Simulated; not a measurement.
# TiAu (Pm-3m): further runs

Aim: see how the results for TiAu move with the level of theory and the settings. Levels: r2SCANh, r2SCAN50. Tasks: single point.

All numbers are computed with an electronic-structure code; they aren't measurements. Logs are shortened: lines on timing, memory, paths and dates and some standing lists are left out, and cuts for length are marked.

## (1) The structure

Symmetry: Pm-3m, No. 221, cubic system. Conventional cell: a = 3.254 Å, b = 3.254 Å, c = 3.254 Å, α = 90.00°, β = 90.00°, γ = 90.00°. Au (site symmetry m-3m) is surrounded by 8 Ti at 2.82 Å. Around Ti (site symmetry m-3m) lie 8 Au at 2.82 Å.

Measurements of this composition are mostly on another form, of space group No. 51.

## (2) Single point, r2SCANh

Input file input:

```
crystal:
  lattice:
    - [3.254, 0.0, 0.0]
    - [0.0, 3.254, 0.0]
    - [0.0, 0.0, 3.254]
  atoms:
    - { symbol: Au, position: [0.0, 0.0, 0.0] }
    - { symbol: Ti, position: [0.5, 0.5, 0.5] }
hamiltonian:
  xc: r2scanh
  pseudopotentials: { kind: paw }
kpoints:
  mp_grid: { grid: [4, 4, 4] }
scf:
  occupations: { method: fermi_dirac, width: 0.05 }
output:
  forces: true
  stress: true
  eigenvalues: true
```

Potentials or basis: built-in PAW.

The program printed:

```text
Warning: output.stress: scf.convergence.dr2_threshold = 1e-7 eV (the SCF's general default) is looser than the 2e-10 eV advised for a printed stress (1e-10 eV for each atom of the cell: 2). What an SCF threshold leaves in a stress goes as its square root, and in the free energy as the threshold itself, and one threshold admits the most on a small cell: of the crystals measured, under no hybrid functional and no lock of the moments, on runs that ended without the residual-converged pass, on stresses that held no estimate of that error, the worst erred by over 100 MPa in a component at 1e-7 eV an atom and by under 5 at 1e-10. Set scf.convergence.dr2_threshold to 2e-10 eV or tighter. The threshold is an SCF's pass mark: one that does not reach it within its budget of iterations ends unconverged, or closes short of it on a stop that the run arms, and scf.convergence.dr2_threshold's page says what that costs each kind of run
Warning: output.stress: scf.exx.energy_threshold = 1e-6 eV is looser than the 2e-8 eV advised for a stress under a hybrid functional (1e-8 eV for each atom of the cell: 2). Every SCF of the exchange loop can meet its threshold on dr2 while the loop round them stops early: no threshold on dr2 bounds what that leaves in the stress. Set scf.exx.energy_threshold to 2e-8 eV or tighter. The threshold is the loop's pass mark: a loop that does not reach it within its budget of cycles ends unconverged, and scf.exx.energy_threshold's page has the law
GPUs: using 1 of 1 available (devices: 1).
Engine: dft, x86_64-unknown-linux-gnu
Pseudopotentials: kind: paw
Pseudopotential: Au, paw, valence charge 19, recommended cutoff 500 eV (meta_gga), Au.paw
Pseudopotential: Ti, paw, valence charge 12, recommended cutoff 500 eV (meta_gga), Ti.paw
Functional definition: r2SCANh
  parameter a = 0.1
  parameter k0 = 0.174
  parameter k1 = 0.065
  parameter a1 = 4.9479
  exchange = (1 - a)*r2scan_x(k0 = k0, k1 = k1, a1 = a1) + a*exact_x
  correlation = r2scan_c
device memory: the entry about to start is reckoned to put 0.6 GiB on a device that reports 37.5 GiB free (of which the cap on the GPU budget leaves the run 18.0 GiB)
GPU FFT provider: cuFFT
GPU libraries: cuBLAS 13.8.2, cuFFT 12.4.0, cuSOLVER 12.3.4
Crystal: 2 atoms, lattice volume = 34.455 Å³
Basis set: ecut = 500 eV, 895 PW (Γ), exchange–correlation on 96×96×96 points (64 copies of the dense FFT grid, shifted against one another)
Bands: 20, of which v1, the nominal top of the filled ones, is band 16 counted from 1 (15 counted from 0)
Symmetry: 48 space group operations
Space group: Pm-3m (ITA 221), of the structure as read, at distance tolerance 3.3e-5 Å
k-points: 10 of 64
Non-local potential: Au, projectors of the file, l = 0: 3, l = 1: 2, l = 2: 2, l = 3: 1
Non-local potential: Ti, projectors of the file, l = 0: 3, l = 1: 2, l = 2: 3, l = 3: 1
PAW form: soft (Blöchl's): semilocal exchange-correlation on the pseudo side does not see the compensation charge
PAW frozen core: Au, regenerated for the run's functional, and the local potential with it (the file was generated under x = pbe(κ = 0.804, μ = 0.2195149727645171), c = pbe(β = 0.06672455060314922))
PAW frozen core: Ti, regenerated for the run's functional, and the local potential with it (the file was generated under x = pbe(κ = 0.804, μ = 0.2195149727645171), c = pbe(β = 0.06672455060314922))
PAW one-centre angular grid: Au, 590 points (default); XC on 160 Gauss nodes
PAW one-centre angular grid: Ti, 590 points (default); XC on 160 Gauss nodes
Initial density: superposition of atomic densities (neutral atoms: chi_scale 0, normalization atom), corrected by the library's trained network
Initial wavefunctions: pseudopotential atomic-orbital guess
GPU buffer pool allocated for 13824 grid points (all kernels)
GPU transforms: local potential and band sums: pruned to the plane-wave sphere, on 24×24×24
Functional: x = r2scan, c = r2scan; τ floored in thin density (d = 2e-4 eV/Å³), warm-up for x = 0.9 r2scan + 0.1 exact, c = r2scan; τ floored in thin density (d = 2e-4 eV/Å³)
SCF iter   1: F=—  HF=-15668.521043 eV  |F-HF|=—  |Δ(HF+E_count)|=         —  Δρ=1.89e-2  dr2=1.94e-1  dr2_τ=2.78e-2  ethr=1.77e-3  ⟨swp⟩=5.8  Hψ=762  notcnv=0
preconditioner: auto → none  [metal: Δε(μ)=0.064 eV  Ē_g=6.611 eV  σ=0.050 eV  W_gap=0.28  n_scr=6 (ndim 8)  ℏωp=24.5 eV  f_vac=0.000  D(μ)=5.05/eV (n_scr^D=80)  sad-step TF]
iter 2 solved again at ethr=1.38e-5 eV; its pass at ethr=6.27e-4 eV (dr2=4.27e-3 eV) is discarded
SCF iter   2: F=—  HF=-15668.519818 eV  |F-HF|=—  |Δ(HF+E_count)|=   1.23e-3  Δρ=4.49e-3  dr2=4.16e-3  dr2_τ=5.37e-3  ethr=1.38e-5  ⟨swp⟩=2.8  Hψ=876  notcnv=0
SCF iter   3: F=—  HF=-15668.523351 eV  |F-HF|=—  |Δ(HF+E_count)|=   3.53e-3  Δρ=3.19e-3  dr2=2.06e-3  dr2_τ=3.47e-4  ethr=1.34e-5  ⟨swp⟩=3.6  Hψ=472  notcnv=0
SCF iter   4: F=—  HF=-15668.524471 eV  |F-HF|=—  |Δ(HF+E_count)|=   1.12e-3  Δρ=1.08e-3  dr2=2.55e-4  dr2_τ=3.36e-5  ethr=6.66e-6  ⟨swp⟩=3.4  Hψ=543  notcnv=0
SCF iter   5: F=—  HF=-15668.524518 eV  |F-HF|=—  |Δ(HF+E_count)|=   4.72e-5  Δρ=5.09e-4  dr2=3.19e-5  dr2_τ=4.11e-6  ethr=8.22e-7  ⟨swp⟩=3.5  Hψ=451  notcnv=0
SCF iter   6: F=—  HF=-15668.524548 eV  |F-HF|=—  |Δ(HF+E_count)|=   3.04e-5  Δρ=1.60e-4  dr2=2.78e-6  dr2_τ=1.68e-7  ethr=1.03e-7  ⟨swp⟩=3.2  Hψ=464  notcnv=0
SCF iter   7: F=—  HF=-15668.524553 eV  |F-HF|=—  |Δ(HF+E_count)|=   4.84e-6  Δρ=2.82e-5  dr2=3.26e-7  dr2_τ=3.64e-8  ethr=8.98e-9  ⟨swp⟩=3.7  Hψ=495  notcnv=0
SCF iter   8: F=—  HF=-15668.524553 eV  |F-HF|=—  |Δ(HF+E_count)|=   3.63e-8  Δρ=4.47e-6  dr2=8.17e-9  dr2_τ=2.71e-10  ethr=1.05e-9  ⟨swp⟩=3.0  Hψ=436  notcnv=0
SCF iter   9: F=-15668.524553 eV  HF=-15668.524553 eV  |F-HF|=2.91e-11  |Δ(HF+E_count)|=  6.00e-11  Δρ=3.43e-7  dr2=3.94e-11  dr2_τ=2.39e-11  ethr=2.64e-11  ⟨swp⟩=3.9  Hψ=478  notcnv=0
SCF 1 converged in 9 iterations: F = -15668.524553 eV  dr2 = 3.94e-11
device memory: the entry about to start is reckoned to put 1.2 GiB on a device that reports 37.9 GiB free (of which the cap on the GPU budget leaves the run 18.0 GiB)
GPU FFT provider: cuFFT
GPU libraries: cuBLAS 13.8.2, cuFFT 12.4.0, cuSOLVER 12.3.4
Initial density: handed on by an earlier stage of this run
Initial wavefunctions: those handed on with the density
GPU buffer pool allocated for 13824 grid points (all kernels)
GPU transforms: local potential and band sums: pruned to the plane-wave sphere, on 24×24×24
Functional: x = 0.9 r2scan + 0.1 exact, c = r2scan; τ floored in thin density (d = 2e-4 eV/Å³)
Exchange kernel: α = 0.1000, full range, Wigner–Seitz truncation, v(0) = 5806.2797 eV·Å³, q-mesh 4×4×4, nearest image of the exchange supercell L = 13.02 Å, pair-density grid 18×18×18, without the augmentation charges, whose exchange is taken in its separable form by FFT convolution over the k-point mesh (sized by the pseudopotential files, 24×24×24 at the most), smooth part of the exact exchange by density-matrix convolution in up to 1.45 GiB of GPU memory as planned if the GPU has room (build and FFT work areas not counted)
Frozen-core exchange: fock
iter 1 solved again at ethr=2.81e-4 eV; its pass at ethr=1.00e-1 eV (dr2=8.71e-2 eV) is discarded
SCF iter   1: F=—  HF=-15666.567236 eV  |F-HF|=—  |Δ(HF+E_count)|=         —  Δρ=1.46e-2  dr2=1.30e-1  dr2_τ=4.09e-3  ethr=2.81e-4  ⟨swp⟩=4.4  Hψ=825  notcnv=0
eigensolver tolerance schedule calibrated: the retry pair's looser diagonalisation under-reported the residual by θ = 0.27 (0.10/decade); ethr = c·dr2/N_el runs at the constant in force after the calibration composes with the one it found (an armed cap, an earlier calibration), c = 9.1e-2
preconditioner: auto → none  [metal: Δε(μ)=0.105 eV  Ē_g=7.308 eV  σ=0.050 eV  W_gap=0.43  n_scr=6 (ndim 8)  ℏωp=24.5 eV  f_vac=0.000  D(μ)=3.99/eV (n_scr^D=56)]
SCF iter   2: F=—  HF=-15666.580989 eV  |F-HF|=—  |Δ(HF+E_count)|=   1.38e-2  Δρ=1.91e-2  dr2=2.05e-1  dr2_τ=1.86e-2  ethr=2.81e-4  ⟨swp⟩=4.4  Hψ=621  notcnv=0
SCF iter   3: F=—  HF=-15666.542558 eV  |F-HF|=—  |Δ(HF+E_count)|=   3.84e-2  Δρ=3.96e-3  dr2=8.53e-3  dr2_τ=7.60e-5  ethr=2.81e-4  ⟨swp⟩=4.0  Hψ=500  notcnv=0
SCF iter   4: F=—  HF=-15666.541327 eV  |F-HF|=—  |Δ(HF+E_count)|=   1.23e-3  Δρ=7.01e-4  dr2=2.48e-3  dr2_τ=1.05e-5  ethr=2.15e-5  ⟨swp⟩=3.7  Hψ=470  notcnv=0
SCF iter   5: F=—  HF=-15666.550999 eV  |F-HF|=—  |Δ(HF+E_count)|=   9.67e-3  Δρ=2.80e-3  dr2=4.98e-3  dr2_τ=1.08e-4  ethr=2.35e-7  ⟨swp⟩=4.6  Hψ=518  notcnv=0
SCF iter   6: F=—  HF=-15666.550967 eV  |F-HF|=—  |Δ(HF+E_count)|=   3.23e-5  Δρ=9.31e-4  dr2=2.89e-3  dr2_τ=8.19e-6  ethr=2.35e-7  ⟨swp⟩=4.8  Hψ=545  notcnv=0
SCF iter   7: F=—  HF=-15666.558374 eV  |F-HF|=—  |Δ(HF+E_count)|=   7.41e-3  Δρ=2.13e-3  dr2=7.65e-4  dr2_τ=5.21e-5  ethr=2.35e-7  ⟨swp⟩=4.7  Hψ=529  notcnv=0
SCF iter   8: F=—  HF=-15666.558866 eV  |F-HF|=—  |Δ(HF+E_count)|=   4.92e-4  Δρ=4.62e-4  dr2=7.70e-4  dr2_τ=4.27e-6  ethr=2.35e-7  ⟨swp⟩=4.6  Hψ=534  notcnv=0
SCF iter   9: F=—  HF=-15666.560947 eV  |F-HF|=—  |Δ(HF+E_count)|=   2.08e-3  Δρ=1.59e-3  dr2=1.21e-3  dr2_τ=3.73e-5  ethr=2.35e-7  ⟨swp⟩=3.8  Hψ=422  notcnv=0
SCF iter  10: F=—  HF=-15666.561069 eV  |F-HF|=—  |Δ(HF+E_count)|=   1.22e-4  Δρ=2.22e-4  dr2=8.32e-4  dr2_τ=6.17e-7  ethr=2.35e-7  ⟨swp⟩=4.4  Hψ=530  notcnv=0
SCF iter  11: F=—  HF=-15666.564009 eV  |F-HF|=—  |Δ(HF+E_count)|=   2.94e-3  Δρ=1.66e-3  dr2=4.51e-4  dr2_τ=3.68e-5  ethr=6.61e-8  ⟨swp⟩=4.0  Hψ=530  notcnv=0
SCF iter  12: F=-15666.564196 eV  HF=-15666.564196 eV  |F-HF|=3.12e-7  |Δ(HF+E_count)|=   1.87e-4  Δρ=7.07e-5  dr2=8.27e-6  dr2_τ=3.61e-8  ethr=6.61e-8  ⟨swp⟩=5.0  Hψ=593  notcnv=0
SCF 2 stopped early in 12 iterations: F = -15666.564196 eV  dr2 = 8.27e-6
hybrid outer 1: dexx = +4.943e-2 eV, tail = 3.52e-5 eV
GPU FFT provider: cuFFT
GPU libraries: cuBLAS 13.8.2, cuFFT 12.4.0, cuSOLVER 12.3.4
GPU buffer pool allocated for 13824 grid points (all kernels)
GPU transforms: local potential and band sums: pruned to the plane-wave sphere, on 24×24×24
Exchange kernel: α = 0.1000, full range, Wigner–Seitz truncation, v(0) = 5806.2797 eV·Å³, q-mesh 4×4×4, nearest image of the exchange supercell L = 13.02 Å, pair-density grid 18×18×18, without the augmentation charges, whose exchange is taken in its separable form by FFT convolution over the k-point mesh (sized by the pseudopotential files, 24×24×24 at the most), smooth part of the exact exchange by density-matrix convolution in up to 1.45 GiB of GPU memory as planned if the GPU has room (build and FFT work areas not counted)
Frozen-core exchange: fock
SCF iter   1: F=—  HF=-15666.564209 eV  |F-HF|=—  |Δ(HF+E_count)|=         —  Δρ=4.32e-5  dr2=1.96e-6  dr2_τ=1.11e-7  ethr=4.22e-7  ⟨swp⟩=3.6  Hψ=467  notcnv=0
preconditioner: auto → none  [insulator: Δε(μ)=0.273 eV  Ē_g=7.092 eV  σ=0.050 eV  W_gap=0.87  n_scr=6 (ndim 8)  ℏωp=24.5 eV  f_vac=0.000  D(μ)=0.77/eV (n_scr^D=6)]
SCF iter   2: F=—  HF=-15666.564210 eV  |F-HF|=—  |Δ(HF+E_count)|=   1.65e-7  Δρ=1.91e-5  dr2=1.59e-6  dr2_τ=1.26e-8  ethr=1.38e-9  ⟨swp⟩=4.2  Hψ=503  notcnv=0
SCF iter   3: F=—  HF=-15666.564231 eV  |F-HF|=—  |Δ(HF+E_count)|=   2.14e-5  Δρ=1.75e-5  dr2=1.41e-7  dr2_τ=3.75e-9  ethr=2.38e-10  ⟨swp⟩=3.9  Hψ=524  notcnv=0
SCF iter   4: F=—  HF=-15666.564231 eV  |F-HF|=—  |Δ(HF+E_count)|=   1.41e-8  Δρ=1.94e-6  dr2=1.18e-7  dr2_τ=1.76e-10  ethr=1.04e-10  ⟨swp⟩=3.0  Hψ=456  notcnv=0
SCF iter   5: F=—  HF=-15666.564232 eV  |F-HF|=—  |Δ(HF+E_count)|=   5.29e-7  Δρ=1.32e-5  dr2=2.86e-8  dr2_τ=2.45e-9  ethr=3.30e-12  ⟨swp⟩=4.6  Hψ=557  notcnv=0
SCF iter   6: F=—  HF=-15666.564232 eV  |F-HF|=—  |Δ(HF+E_count)|=   1.13e-8  Δρ=2.79e-7  dr2=2.70e-9  dr2_τ=1.78e-12  ethr=3.30e-12  ⟨swp⟩=5.0  Hψ=594  notcnv=0
Mixer restart at iter 6: flushing history
SCF iter   7: F=—  HF=-15666.564232 eV  |F-HF|=—  |Δ(HF+E_count)|=   7.67e-9  Δρ=2.10e-6  dr2=7.20e-10  dr2_τ=5.01e-11  ethr=1.05e-12 (applied; sched 1.00e-12)  ⟨swp⟩=4.2  Hψ=473  notcnv=0
SCF iter   8: F=—  HF=-15666.564232 eV  |F-HF|=—  |Δ(HF+E_count)|=   1.19e-9  Δρ=1.20e-6  dr2=6.12e-10  dr2_τ=3.24e-11  ethr=1.14e-12 (applied; sched 1.00e-12)  ⟨swp⟩=4.1  Hψ=502  notcnv=0
SCF iter   9: F=—  HF=-15666.564232 eV  |F-HF|=—  |Δ(HF+E_count)|=   1.01e-9  Δρ=2.44e-6  dr2=3.13e-9  dr2_τ=1.88e-10  ethr=1.24e-12 (applied; sched 1.00e-12)  ⟨swp⟩=4.7  Hψ=573  notcnv=0  recentre
SCF iter  10: F=-15666.564232 eV  HF=-15666.564232 eV  |F-HF|=0.00e0  |Δ(HF+E_count)|=  6.84e-10  Δρ=1.64e-7  dr2=6.40e-12  dr2_τ=7.27e-13  ethr=1.20e-12 (applied; sched 1.00e-12)  ⟨swp⟩=4.4  Hψ=549  notcnv=0
SCF 3 converged in 10 iterations: F = -15666.564232 eV  dr2 = 6.40e-12
  Residual-converged pass: ⟨swp⟩=4.0  Hψ=562  notcnv=0  max |occ|·‖R‖ = 8.7e-9 eV (tolerance 1.0e-8 eV)  dr2=6.46e-12  dr2_τ=7.58e-13  dr2_onsite=1.02e-12  max |Δocc| = 3.4e-14
hybrid outer 2: dexx = +6.303e-6 eV, tail = 2.41e-9 eV, Δε = 1.07e-2 eV (about 1.61e-4 eV left of the loop's levels)
hybrid SCF converged: 2 outer / 22 inner (+9 warm-up), last move |dexx| = 6.30e-6 eV, tail = 2.41e-9 eV
Stability not checked: this state was not tested for a lower state beside it, because the functional holds exact exchange (a hybrid, or Hartree-Fock), whose exchange loop this test does not read (fock_operator; see scf.lower_state_search)
Free energy (F): -15666.564232 eV
Frozen-core exchange: fock
Harris-Foulkes:  -15666.564232 eV  (|F-HF|=0.00e0)
Internal energy: -15666.556112 eV  (E = F + TS)
E sigma→0 (E₀):  -15666.560172 eV
Entropy (-TS):   -0.008120 eV (-4.060 meV/atom)
Fermi energy:    17.495662 eV
--- Per-component energies (eV) ---
  E_band       = -463.107937
  E_kinetic    = 875.298687
  E_local      = -2664.938695  (includes V_loc(G=0)·N_el)
  E_nonlocal   = 78.558096
  E_hartree    = 1120.083087
  E_xc         = -284.218866
  E_vxc        = -400.523473  (∫ρ·V_xc dr)
  E_exx        = -48.993378  (= α·E_x^exact, valence–valence)
  E_paw        = -10761.725698  (= ΣΔE_a)
  E_vpaw       = -520.787874  (= ΣTr[D̂ρ^β])
  E_aug_tail   = 0.000784  (compensation charges beyond the density's cutoff)
  E_vtau       = 27.105161  (kinetic-family band-sum trace: ∫τ·v_τ [+ j·A + Jᵃ·Aᵃ] dr)
  E_ewald      = -3979.413339
  E_core_change = -1.206789  (= ΣΔE_core)
  E_smearing   = -0.008120  (= −TS)
  E_closure    = 0.000000  (closes the sum)
  Σ components = -15666.564232   (vs F -15666.564232, Δ=0.00e0)
--- Forces (eV/Å), atoms counted from 1 ---
  atom   1  Au     0.00000000     0.00000000     0.00000000
  atom   2  Ti    -0.00000000    -0.00000000     0.00000000
  max |Σ_I F_I| component: 4.21e-30 eV/Å
--- Stress (GPa, compression-positive) ---
       -2.693172       0.000000       0.000000
       -0.000000      -2.693172       0.000000
        0.000000       0.000000      -2.693172
  P = ⅓ Tr σ = -2.6932 GPa (-26.932 kbar)
--- Band table (eV; the first three rows and the last of 10) ---
  k-point 0: bands = ["-92.9622", "-44.4773", "-43.3022", "-43.3022", "-43.3022", "-19.0711", "-19.0711", "-19.0711", "7.5484", "10.1185", "10.1185", "12.1860", "12.1860", "12.1860", "17.9286", "17.9286", "19.7177", "19.7177", "19.7177", "24.6166"]
  k-point 1: bands = ["-92.9621", "-44.4773", "-43.3119", "-43.3011", "-43.3011", "-19.1448", "-19.0674", "-19.0674", "8.6315", "10.4087", "10.7855", "11.9606", "11.9606", "12.3366", "17.1954", "17.6127", "18.5721", "18.5721", "19.4477", "21.3247"]
  k-point 2: bands = ["-92.9617", "-44.4776", "-43.3197", "-43.2998", "-43.2998", "-19.2149", "-19.0649", "-19.0649", "9.8902", "10.7409", "11.7472", "11.7472", "12.4966", "12.8650", "14.3297", "16.6188", "17.8395", "17.8395", "19.1695", "20.5508"]
  k-point 9: bands = ["-92.9606", "-44.4446", "-43.3283", "-43.3283", "-43.3283", "-19.1781", "-19.1781", "-19.1781", "10.6928", "10.6928", "10.6928", "13.2386", "13.2386", "14.9734", "14.9734", "14.9734", "20.1230", "20.1678", "20.1678", "25.5071"]
```

It took 7.7 s on 1 × NVIDIA H100 80GB HBM3 with 2 threads of AMD EPYC 7R13 (Zen 3), shared host; peak memory 1.7 GiB.

Results:

- Free energy: -15666.5642 eV
- Pressure: -2.7 GPa
- Band gap on the k mesh: none (metal or under the smearing width)

Caveat: the k mesh is coarse (spacing up to 0.48 Å⁻¹), so the values aren't converged, least of all with exact exchange; the PAW data sets come from PBE, with cores solved anew for the run's functional, which leaves a small shift of forces and pressure; the thresholds are loose for stress. Spin-orbit coupling is left out, which matters for the levels of Au.

## (3) Single point, r2SCAN50

input: that of step 2 with these lines changed.

```diff
@@ -9,3 +9,3 @@
 hamiltonian:
-  xc: r2scanh
+  xc: r2scan50
   pseudopotentials: { kind: paw }
@@ -19 +19,5 @@
   eigenvalues: true
+  write_density: true
+  write_potential: true
+  elf: true
+  volumetric_format: npy
```

Potentials or basis: built-in PAW.

Run time: 8.9 s. Hardware: 1 × NVIDIA H100 80GB HBM3 with 2 threads of AMD EPYC 7R13 (Zen 3), shared host; peak memory 1.7 GiB.

The run converged. Its results:

| Quantity | Value |
| --- | --- |
| Free energy | -15659.1368 eV |
| Pressure | -5.9 GPa |
| Band gap on the k mesh | none (metal or under the smearing width) |

Levels at points of the mesh, in eV from the Fermi level:
| k point | band 12 | band 13 | band 14 | band 15 | band 16 | band 17 | band 18 | band 19 | band 20 |
| --- | --- | --- | --- | --- | --- | --- | --- | --- | --- |
| (0.00, 0.00, 0.00) | -7.09 | -7.09 | -7.09 | 1.16 | 1.16 | 4.07 | 4.07 | 4.07 | 8.61 |
| (0.00, 0.00, -0.50) | -7.61 | -6.72 | -6.19 | -4.56 | -0.78 | 1.68 | 1.68 | 3.43 | 5.00 |
| (0.00, -0.50, -0.50) | -8.12 | -6.21 | -3.81 | -1.73 | -1.73 | 2.57 | 3.82 | 3.82 | 4.65 |
| (-0.50, -0.50, -0.50) | -6.21 | -6.21 | -3.57 | -3.57 | -3.57 | 4.41 | 4.76 | 4.76 | 9.78 |

Caveat: the k mesh is coarse (spacing up to 0.48 Å⁻¹), so the values aren't converged, least of all with exact exchange; the PAW data sets come from PBE, with cores solved anew for the run's functional, which leaves a small shift of forces and pressure; the thresholds are loose for stress.
